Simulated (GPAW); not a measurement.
Runs of GPAW 26.7.0 on ScS. The structure is cubic, space group Fm-3m (No. 225). The conventional cell has a = 5.166 Å, b = 5.166 Å, c = 5.166 Å, α = 90.00°, β = 90.00°, γ = 90.00°. Sc (site symmetry m-3m) has 6 S at 2.58 Å as nearest neighbours. Around S (site symmetry m-3m) lie 6 Sc at 2.58 Å. 

```tsv
task	level	potentials or basis	U	band path	band points	data set	pressure (GPa)	V0 of scaled cells (Å³/atom)	B0 (GPa)
equation of state	PBE+D3(BJ)	GPAW PAW data sets (gpaw-data 1.2.1), pw	-	-	-	-	-	17.01	(b)
band structure	PBE	JTH PAW 2.0, PBE, pw	-	GXWKGLUWLK,UX	80	S jth, Sc jth	(a)	-	-
band structure	r2SCAN+U	GPAW PAW data sets (gpaw-data 1.2.1), pw	Sc d U = 3.5 eV	GXWKGLUWLK,UX	60	-	7.3	-	-
equation of state	LDA+U	the program's PAW data sets (release 1.2.1) made for this functional, pw	Sc d U = 4 eV	-	-	-	-	17.35	114
band structure	revPBE	the program's PAW data sets (release 1.2.1) made for this functional, pw	-	GXWKGLUWLK,UX	80	-	5.1	-	-
```

Alike in all rows: no spin polarisation; cell as given; k mesh 7 × 7 × 7; cutoff (eV) 600; smearing fermi-dirac 0.05 eV.

Fill in the values left out.

(a) 2.9; (b) 110.

Caveats: the program truncates these outside data sets (some runs); the PAW data sets were made with another functional, which shifts forces and pressure a little (some runs); U without spin polarisation on a metal has little footing (some runs).

Wall times with 2 atoms in the input: revPBE band structure, 25 s; PBE band structure, 27 s; LDA+U equation of state, 43 s; PBE+D3(BJ) equation of state, 44 s; r2SCAN+U band structure, 58 s. They ran on one thread of Intel Xeon 6975P-C (Granite Rapids). The times give a sense of scale, and aren't a controlled comparison. The hosts were shared, so the times are rough.
